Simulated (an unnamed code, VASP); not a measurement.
One calculation of BaO2, two programs

```
Ba O
1.0
    -1.90080    1.90080    3.38930
     1.90080   -1.90080    3.38930
     1.90080    1.90080   -3.38930
Ba O
1 2
Direct
  0.00000 0.00000 0.00000
  0.39439 0.39439 0.00000
  0.61299 0.61299 0.00000
```

Change from the starting cell: all O atoms moved +0.025 Å, as atom 2 along Cartesian [0 0 1].

Alike in both runs: task single point; functional PBE; k mesh 10 × 10 × 10; occupations gaussian, width 0.05 eV; no spin polarisation.

```csv
,VASP,unnamed code
version,VASP 6.6.1,unnamed code
potentials or method,"VASP PAW PBE potentials, release 64 (Ba_sv, O)","scalar-relativistic, plane waves, PAW"
plane-wave cutoff (eV),520,420
valence electrons in the cell,22,22
```

The unnamed code gave:

```
gap on the k mesh at the Fermi level (eV)       : 2.27
least direct gap on the mesh (eV)               : 2.27
pressure (GPa)                                  : 2.9
largest component of the traceless stress (GPa) : 0.81
rms of the force components (eV/Å)              : 0.045
```

Estimate VASP's values.

gap on the k mesh at the Fermi level (eV): 2.16; least direct gap on the mesh (eV): 2.16; pressure (GPa): 5.2; largest component of the traceless stress (GPa): 1.42; rms of the force components (eV/Å): 0.138.

Atom by atom the forces differ by 0.100 eV/Å (rms over components). The functional is the same, so the differences come from potentials, cutoffs and numerics.

Caveats: spin-orbit coupling is left out, which moves the levels of the heavy elements. A k mesh can miss the band edges.
